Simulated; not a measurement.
Layered crystal of C, relaxed:

```
C
1.0
     1.23252    0.71160    3.34855
    -1.23252    0.71160    3.34855
     0.00000   -1.42320    3.34855
C
2
Direct
  0.16659 0.16659 0.16659
  0.83341 0.83341 0.83341
```

Method: DFT PBE+D3(BJ), scalar-relativistic, plane waves, PAW. Plane waves to 420 eV, a k mesh through Γ of 12×12×12 on the computed 2-atom cell and Gaussian smearing (0.02 eV); no spin polarisation.

(1) What does it cost to take out one layer and relax it free-standing?

Gaps are read on the k meshes alone.

Answers

(1) 20.7 meV/Å² (54 meV/atom). The layer's area changes by +0.1 %. The layer is isolated along c and computed on a 18×18×1 mesh.

Run times: of two of the runs behind this (PBE+D3(BJ) cell relaxation), the shorter needed 23 s of wall time and the longer 47 s, on one thread of Intel Xeon Platinum 8375C (Ice Lake) or Intel Xeon at 2.5 GHz (Skylake/Cascade Lake). Shared hosts; development build.
